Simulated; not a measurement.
Runs of the program on TiAu. The structure is cubic, space group Pm-3m (No. 221). Conventional cell: a = 3.254 Å, b = 3.254 Å, c = 3.254 Å, α = 90.00°, β = 90.00°, γ = 90.00°. Au (site symmetry m-3m) has 8 Ti at 2.82 Å as nearest neighbours. Ti (site symmetry m-3m) is surrounded by 8 Au at 2.82 Å. Measurements of this composition are mostly on another form, of space group No. 51.

| task | level | cell | cutoff (eV) | gap on the mesh (eV) | pressure (GPa) | relaxed volume (Å³/atom) |
| --- | --- | --- | --- | --- | --- | --- |
| single point | r2SCANh | as given | 500 | none | -2.7 | - |
| single point | HF | as given | 420 | none | 8.8 | - |
| single point | r2SCAN50 | as given | 500 | none | (a) | - |
| relaxation of cell and atoms | HSE03 | relaxed | 420 | none | 0.0 | 17.05 |
| relaxation of cell and atoms | HSEsol | relaxed | 420 | none | 0.0 | (b) |

Alike in all rows: potentials or basis built-in PAW; no spin polarisation; k mesh 4 × 4 × 4; smearing fermi-dirac 0.05 eV; the mesh is coarse, so values aren't converged.

Q: Estimate the missing entries.

A: (a) -5.9; (b) 16.55.

Caveats: all runs use coarse meshes; the PAW data sets come from PBE, with cores solved anew for the run's functional, which leaves a small shift of forces and pressure; the thresholds are loose for stress (some runs); the plane-wave basis is chosen anew once the cell has moved, so the energies of steps on either side of that aren't comparable (some runs).

A k mesh can miss the band edges, and the runs leave out spin-orbit coupling on Au.

A gap of «none» marks a metal or a gap under the smearing width.

Timing: 5 timed runs behind this (inputs of 2 atoms) took 7.7 to 39 s of wall time each (median 17 s), on 2 threads of AMD EPYC 7R13 (Zen 3) or Arm Neoverse V1, plus one NVIDIA H100 GPU for 4 of the runs. Of these: r2SCANh single point, 7.7 s on one NVIDIA H100 GPU, with 2 threads; HSEsol cell relaxation, 39 s on 2 threads. Each time covers all that its run computed. The hosts were shared, and the program was a development build.
